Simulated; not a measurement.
**Fe₂Cu₂Ge₄O₁₃: Quadrupolar parameters**

The cell is a computed structure from the Materials Project (it need not be an observed phase), taken as it stands.

```cif
data_Fe2Cu2Ge4O13
_symmetry_space_group_name_H-M 'P2_1/m'
_symmetry_Int_Tables_number 11
_cell_length_a 4.9675
_cell_length_b 8.7095
_cell_length_c 12.1984
_cell_angle_alpha 90.000
_cell_angle_beta 96.121
_cell_angle_gamma 90.000
loop_
_atom_site_label
_atom_site_type_symbol
_atom_site_symmetry_multiplicity
_atom_site_Wyckoff_symbol
_atom_site_fract_x
_atom_site_fract_y
_atom_site_fract_z
Fe Fe 4 f 0.9549 0.0637 0.6233
Cu Cu 4 f 0.9578 0.9979 0.8737
Ge9 Ge 2 e 0.6074 0.7500 0.5122
Ge11 Ge 2 e 0.3930 0.7500 0.9944
Ge13 Ge 2 e 0.3281 0.7500 0.7458
Ge15 Ge 2 e 0.4858 0.7500 0.2405
O17 O 4 f 0.7994 0.4199 0.0031
O21 O 2 e 0.2814 0.7500 0.4360
O23 O 4 f 0.8696 0.4202 0.2593
O27 O 4 f 0.2066 0.4237 0.4959
O31 O 2 e 0.5524 0.7500 0.8717
O33 O 2 e 0.2112 0.2500 0.6684
O35 O 2 e 0.4315 0.2500 0.3461
O37 O 2 e 0.3670 0.2500 0.8877
O39 O 4 f 0.7202 0.0843 0.7512
```

One atom of each set is listed.

Method: Kohn–Sham DFT, PBE, plane waves and PAW, scalar-relativistic, collinear spin, 420 eV cutoff, Γ-centred 7×4×3 k-points, Fermi–Dirac smearing 0.05 eV. Start moments as typed (μB): 5 on each Fe, 1 on each Cu, none on the rest. The program fits them to the shells of the files, so those used differ somewhat.

Conventions: |V_zz| ≥ |V_yy| ≥ |V_xx|, η = (V_xx − V_yy)/V_zz, C_Q = eQV_zz/h. ν_Q = 3|C_Q|/[2I(2I − 1)].

Cu-65: I = 3/2, Q = -204.0 mb; ⁷³Ge: I = 9/2, Q = -196.0 mb; ¹⁷O: I = 5/2, Q = -25.58 mb. Q values from Pyykkö, Mol. Phys. 116, 1328 (2018).

```tsv
site	atoms	first shell	C_Q (MHz)	η	ν_Q (MHz)
Cu	4	4 O at 1.95–2.03 Å; also 2 O at 2.95–2.98 Å	53.1	0.20	26.5
Ge9	2	4 O at 1.76–1.78 Å; also 1 O at 2.47 Å	-20.7	0.13	0.861
Ge11	2	4 O at 1.76–1.77 Å	-14.8	0.52	0.618
Ge13	2	4 O at 1.72–1.80 Å	-18.4	0.10	0.765
Ge15	2	4 O at 1.77–1.80 Å; also 1 O at 2.69 Å	-22.6	0.55	0.940
O17	4	1 Ge at 1.76 Å, 2 Cu at 1.95–1.97 Å	6.26	0.61	0.939
O21	2	1 Ge at 1.78 Å, 2 Fe at 2.09 Å; also 1 Ge at 2.69 Å	-5.76	0.67	0.864
O23	4	1 Ge at 1.78 Å, 1 Fe at 2.03 Å, 1 Cu at 2.03 Å	6.06	0.77	0.909
O27	4	1 Ge at 1.78 Å, 2 Fe at 2.00–2.10 Å	-5.23	0.45	0.784
O31	2	2 Ge at 1.77–1.80 Å, angle 116°; also 2 Cu at 2.95 Å	6.67	0.78	1.000
O33	2	1 Ge at 1.77 Å, 2 Fe at 2.10 Å; also 1 Ge at 2.47 Å	-5.66	0.54	0.849
O35	2	2 Ge at 1.72–1.76 Å, angle 143°	-7.92	0.45	1.19
O37	2	2 Ge at 1.77–1.80 Å, angle 114°; also 2 Cu at 2.98 Å	6.51	0.79	0.977
O39	4	1 Ge at 1.78 Å, 1 Cu at 1.95 Å, 1 Fe at 2.05 Å	5.15	0.90	0.772
```

At O21, O27 and O33 V_zz points along its shortest bond, to Ge (within 7°) in each case. At O17 V_zz stands upright on the plane through its three neighbours (within 5°). At O35 V_zz runs parallel to the line that joins its two neighbours (within 4°).

Fe has no stable isotope with a ground-state quadrupole moment in the table, so these sites are left out.

The largest force is 0.5 eV/Å, so the atoms aren't at the calculated equilibrium and relaxing them would move these values. The moments were started parallel, and the run ended with some of them reversed. Runs of this kind can end above the lowest electronic state. The program didn't check the stability of this electronic state in full, so a lower one may lie near. With a gap of 0.4 eV on this mesh, the gradients can still move by some per cent as the k-mesh gets denser. The magnetic order is the one that the run reached from its start moments, not necessarily the measured one; the program found signs of a lower order.

The run behind this (42 atoms in its input) took 15 min of wall time on 4 threads of Intel Xeon Platinum 8259CL (Skylake/Cascade Lake), with a peak memory of 6.3 GiB. Launch command: `dft run input.yaml --threads 4 --pin off --max-ram 8192MiB --backend cpu --events-out ev --progress --plain --runs-dir out`. The host was shared, and the program was a development build.
